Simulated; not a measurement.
This script for relaxations under a series of pressures of LaPb₃, space group Pm-3m with the Python package of the program (0.2.0) holds a mistake.

The script reads `lapb3.vasp`:
```text
LaPb3
1.0
   4.89300000    0.00000000    0.00000000
   0.00000000    4.89300000    0.00000000
   0.00000000    0.00000000    4.89300000
La Pb
1 3
Direct
   0.00000000    0.00000000    0.00000000
   0.00000000    0.50000000    0.50000000
   0.50000000    0.00000000    0.50000000
   0.50000000    0.50000000    0.00000000
```

Script `lapb3_compress.py`:
```python
"""Cell of LaPb3 under pressure."""

import dft as az
from ase.io import read
import numpy as np
import pandas as pd

def edges_and_angles(cell):
    cell = np.asarray(cell)
    a, b, c = np.linalg.norm(cell, axis=1)
    cosines = cell[1] @ cell[2] / (b * c), cell[0] @ cell[2] / (a * c), cell[0] @ cell[1] / (a * b)
    return (a, b, c, *np.degrees(np.arccos(cosines)))

atoms = read("lapb3.vasp", format="vasp")
crystal = az.Crystal.from_ase(atoms)

calc = (
    crystal.calculation()
    .functional("lda")
    .basis(470)
    .kpoints(5, 5, 5, center="gamma")
    .occupations("Fermi-Dirac")
)

# H = F + PV, with 1 GPa A^3 = 1/160.21766 eV
rows = []
for pressure in [0, 2, 4, 6, 8]:
    out = calc.relax(cell=True, pressure=pressure, max_steps=1, force_tolerance=0.001).run(threads=1)
    cell = out.lattice.cell_ang
    n_atoms = len(out.lattice.sites)
    volume = abs(np.linalg.det(cell)) / n_atoms
    enthalpy = out.report["free_energy_ev"] / n_atoms + pressure * volume / 160.21766
    rows.append((pressure, volume, enthalpy, *edges_and_angles(cell)))
    print(f"{pressure} GPa done: {volume:.4f} A^3/atom")

table = pd.DataFrame(rows, columns=["P_GPa", "V_A3_atom", "H_eV_atom", "a", "b", "c", "alpha", "beta", "gamma"])
print(table.round(4).to_string(index=False))
p, v = np.array([row[0] for row in rows], float), np.array([row[1] for row in rows])
print("mean bulk modulus between rows (GPa):", np.round(-np.diff(p) / np.diff(np.log(v)), 1))
```

```console
$ python lapb3_compress.py
Traceback (most recent call last):
  File "lapb3_compress.py", line 28, in <module>
    out = calc.relax(cell=True, pressure=pressure, max_steps=1, force_tolerance=0.001).run(threads=1)
  ...
dft.NonConvergedError: variable-cell relaxation did not converge after 1 steps: max|allowed force component| = 3.95e-29 eV/Å (threshold 1.0e-3), largest principal stress residual = 2.05e0 GPa on the free part of the cell (threshold 5.0e-2). Raise `relax.max_steps` over both its present limit and 1, loosen the thresholds, or start from a cell closer to the target (`relax.cell.p_target` or `relax.cell.sigma_target`). Where this run's directory can be resumed (`checkpoint.write`), a resume goes on for up to `relax.max_steps` more
The last result that the run could keep is in <dir> where next_state_free_energy_ev on a file's second line is a number, the run has left its state, where lower_state_in_no_save there is true it has gone on to a lower one that no save has, where lower_state_not_kept there is true it has shown a lower one that it does not keep, where withdrawn there is true it has taken that telling back, where relaxation_convergence_pending there is true the relaxation had not been seen to end on it, where checkpoint_pending there is true a resume need not go on from it, and where ended_on there is non_converged, with further_exchange_loops ahead (goes_on_to, as later_telling there has it, where it stands), the run gives no result, that one neither; one whose goes_on_to is unconverged_end is of a structure not shown to be relaxed.
$ echo $?
1
```
(Library frames cut from the traceback.)

Why does it end like this?

The fault: too few steps. The change:

```diff
--- before
+++ after
@@ -27,3 +27,3 @@
 for pressure in [0, 2, 4, 6, 8]:
-    out = calc.relax(cell=True, pressure=pressure, max_steps=1, force_tolerance=0.001).run(threads=1)
+    out = calc.relax(cell=True, pressure=pressure, max_steps=30).run(threads=1)
     cell = out.lattice.cell_ang
```

The mended script runs so:

```console
$ python lapb3_compress.py
0 GPa done: 28.2286 A^3/atom
2 GPa done: 27.3782 A^3/atom
4 GPa done: 26.6436 A^3/atom
6 GPa done: 26.0159 A^3/atom
8 GPa done: 25.4458 A^3/atom
 P_GPa  V_A3_atom   H_eV_atom      a      b      c  alpha  beta  gamma
     0    28.2286 -10221.3234 4.8334 4.8334 4.8334   90.0  90.0   90.0
     2    27.3782 -10220.9766 4.7843 4.7843 4.7843   90.0  90.0   90.0
     4    26.6436 -10220.6396 4.7412 4.7412 4.7412   90.0  90.0   90.0
     6    26.0159 -10220.3110 4.7036 4.7036 4.7036   90.0  90.0   90.0
     8    25.4458 -10219.9900 4.6690 4.6690 4.6690   90.0  90.0   90.0
mean bulk modulus between rows (GPa): [65.4 73.5 83.9 90.3]
```

Total energies depend on the potentials; only differences at equal settings carry meaning. At a fixed pressure a relaxation lowers the enthalpy F + PV, while F alone can rise. For a metal this k-point mesh is coarse: on a finer one energies can move by several to tens of meV an atom and pressures by half a GPa or more, differences at one mesh by less. Spin-orbit coupling, which matters for elements this heavy, is left out. The structure is a deposited one; some such entries were measured under pressure or heat, so a shift against it needn't be the functional's error alone. Symmetry holds the cell in this phase, whether or not it is the stable one at each pressure. The whole script took 2.3 min on 1 thread of Arm Neoverse N1, on a shared host, peak memory 0.54 GiB.
